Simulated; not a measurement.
Runs of the program on CuTe. The structure is orthorhombic, space group Pmmn (No. 59). The conventional cell has a = 3.100 Å, b = 4.020 Å, c = 6.860 Å, α = 90.00°, β = 90.00°, γ = 90.00°. Around Cu (site symmetry mm2) lie 4 Te at 2.54 to 2.73 Å and 4 Cu at 2.63 Å. Te (site symmetry mm2) is surrounded by 4 Cu at 2.54 to 2.73 Å.

```tsv
level	spin	U	fixed moment (μB)	cutoff (eV)	hubbard projectors	double counting	gap on the mesh (eV)	pressure (GPa)	moment (μB)	largest force (eV/Å)
r2SCAN	collinear, program default start	-	-	500	-	-	none	3.8	0.00	0.25
r2SCAN+U	collinear, ferrimagnetic start	Cu d U = 7 eV	-	500	ortho-atomic (the default)	fll (the default)	none	5.0	0.00	(b)
r2SCAN	collinear, ferromagnetic start	-	1	500	-	-	-	5.1	1.00	0.26
r2SCAN+U	collinear, ferromagnetic start	Cu d U = 7 eV	1	500	ortho-atomic (the default)	fll (the default)	-	6.3	1.00	0.54
PBE+U	collinear, ferromagnetic start	Cu d U = 6 eV	-	420	ortho-atomic (the default)	fll (the default)	none	6.5	0.00	(a)
```

Alike in all rows: task single point; potentials or basis built-in PAW; cell as given; k mesh 6 × 5 × 3; smearing gaussian 0.05 eV.

**Question.** Estimate the missing entries.

**Answer.** (a) 0.73; (b) 0.48.

Caveats: the magnetic or orbital state may not be the lowest; the PAW data sets come from PBE, with cores solved anew for the run's functional, which leaves a small shift of forces and pressure (some runs); the U is typed as a test and isn't derived for this compound (some runs); the starting moments weren't kept (some runs); the total moment is fixed, so each spin has its own Fermi level (some runs); the thresholds are loose for stress (some runs); this functional lacks dispersion, which binds the layers, so the pressure and a relaxed spacing across them are unreliable (some runs).

A k mesh can miss the band edges, and the runs leave out spin-orbit coupling on Te.

A gap of «none» marks a metal or a gap under the smearing width.

Wall time of the runs with 4 atoms in the input: PBE+U single point, 9.9 s; r2SCAN single point (2 runs), 13 to 27 s each; r2SCAN+U single point (2 runs), 28 to 38 s each. They ran on 2 threads of Intel Xeon at 2.7 GHz. Launch command: `dft run input.yaml --threads 2 --pin off --max-ram 5632MiB --backend cpu --events-out ev --progress --plain --runs-dir out`. This isn't a like-for-like benchmark. The hosts were shared, so the times are rough. The program was a development build.
